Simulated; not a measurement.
How much does the functional matter for the cell of Bi2Te2S?

The starting cell is an entry of the Crystallography Open Database (1934):

```yaml
crystal:
  lattice:
    - [2.16272, 1.24864, 10.02359]
    - [-2.16272, 1.24864, 10.02359]
    - [0.00000, -2.49729, 10.02359]
  atoms:
    - { symbol: Bi, position: [0.60800, 0.60800, 0.60800] }
    - { symbol: Bi, position: [0.39200, 0.39200, 0.39200] }
    - { symbol: Te, position: [0.21200, 0.21200, 0.21200] }
    - { symbol: Te, position: [0.78800, 0.78800, 0.78800] }
    - { symbol: S, position: [0.00000, 0.00000, 0.00000] }
```

Atoms and cell were relaxed at zero pressure with plane-wave PAW DFT (one set of PAW datasets, made under PBE, for all functionals; 420 eV; 7×7×7 Γ-centred mesh, fermi-dirac occupations of width 0.100 eV; no spin polarisation, no spin-orbit coupling, no dispersion correction), keeping the symmetry (R-3m, No. 166).

Task: How do the functionals compare with each other and with the entry?

Result: The relaxed conventional cells:

```csv
functional,a (Å),c (Å),volume (Å³/atom),formation energy (eV/atom)
LDA,4.214,28.978,29.70,-0.291
PBEsol,4.241,29.421,30.55,-0.293
PBE,4.297,31.722,33.82,-0.295
the entry,4.325,30.071,32.48,–
```

LDA gives the smallest volume and PBE the largest, 13.9 % more, the usual order, since LDA overbinds and PBE's gradient terms loosen the lattice. Against the entry's volume: LDA -8.5 %, PBEsol -6.0 %, PBE +4.1 %. No verdict is drawn from this: the entry is old or was flagged in a check, so the entry may be off as well as the functionals. The axis c stretches most from LDA to PBE (9.5 %), the mark of a weakly bound direction, where the missing dispersion matters. The formation energies span 0.00 eV an atom.

Caveats: each relaxation keeps the start's symmetry, so a distorted cell may lie lower; computed cells are at 0 K with fixed nuclei, while the entry holds thermal expansion, often some tenths of a per cent in volume and more in soft crystals; no spin-orbit coupling, which moves formation energies of heavy elements; without dispersion the spacing of weakly bound layers is ill defined; an old entry, and the compound itself may be in doubt; formation energies are at zero smearing against the elements' usual phases under the same functional, gases as free molecules, uncorrected.

Timing: 4 timed runs behind this (inputs of 5 atoms) needed 40 to 65 s of wall time each, on 2 threads of Intel Xeon Platinum 8375C (Ice Lake). Launch command: `dft run input.yaml --threads 2 --pin off --max-ram 5632MiB --backend cpu --events-out ev --progress --plain --runs-dir out`. The hosts were shared, so the times are rough. The program was a development build.
